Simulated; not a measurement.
# WN: an axial (c/a) deformation path

One table from this session's results is given with a row withheld; the runs are named, their logs left out.

Program: an electronic-structure code. Level of theory: DFT r2SCAN, scalar-relativistic, plane waves, PAW. These are calculated values, not measurements.

1 further run of the same task is left out (set aside as unsound or not needed).

### The starting structure

The structure is hexagonal, space group P-6m2 (No. 187). Conventional cell: a = 2.890 Å, b = 2.890 Å, c = 2.830 Å, α = 90.00°, β = 90.00°, γ = 120.00°. W (site symmetry -6m2) has 6 N at 2.19 Å as nearest neighbours. N (site symmetry -6m2) has 6 W at 2.19 Å as nearest neighbours.

Structure file:

```
CELL_PARAMETERS angstrom
2.89000 0.00000 0.00000
-1.44500 2.50281 0.00000
0.00000 0.00000 2.83000
ATOMIC_POSITIONS crystal
W 0.33333 0.66667 0.50000
N 0.00000 0.00000 0.00000
```

Source of the structure: the Crystallography Open Database.

Set-up of the first run:

The input, input.yaml:

```yaml
crystal:
  lattice:
    - [2.8899985204, 0.0, 0.0]
    - [-1.4449992602, 2.5028121356, 0.0]
    - [0.0, 0.0, 2.83]
  atoms:
    - { symbol: W, position: [0.3333333333, 0.6666666667, 0.5] }
    - { symbol: "N", position: [0.0, 0.0, 0.0] }
basis:
  ecutwfc: 500
kpoints:
  mp_grid: { grid: [9, 9, 6] }
hamiltonian:
  xc: r2scan
scf:
  occupations: { method: gaussian, width: 0.1 }
output:
  forces: true
  stress: true
  eigenvalues: true
```

Steps of the session up to this table: A first look at the start; The undisturbed cell; ρ = 0.850; ρ = 1.200; ρ = 0.920; Point ρ = 1.100.

One table of the session follows, with a row left open; its other results are not shown here.

```
    ρ  ΔE (meV/atom)  pressure (GPa)
0.850          344.9            12.4
0.920              ?               ?
1.000            0.0            -0.8
1.100           22.6            -2.9
1.200          199.1            -1.5
```

Q: Estimate the row for ρ = 0.920 from the others.

Worked estimate for «ΔE (meV/atom)». A straight line through the neighbours (0.850, 344.9) and (1.000, 0.0) gives 344.9 + (0.0 − 344.9) × (0.920 − 0.850) / (1.000 − 0.850) = 183.9; a parabola fitted to 3 rows on both sides gives 127.4.

The run gave: ΔE (meV/atom): 110.2; pressure (GPa): 4.3. In «ΔE (meV/atom)» the line misses by +73.7 and the parabola by +17.2.

To keep in mind: Spin polarisation is off in the runs that give these values; a magnetic solution could lie lower.

Time and hardware: 6 of the runs behind this (r2SCAN single point; inputs of 2 atoms) took 1.6 to 30 s of wall time each (median 29 s), on 1 to 2 threads of Arm Neoverse V2 (where recorded). Some hosts were shared, and the program was a development build.
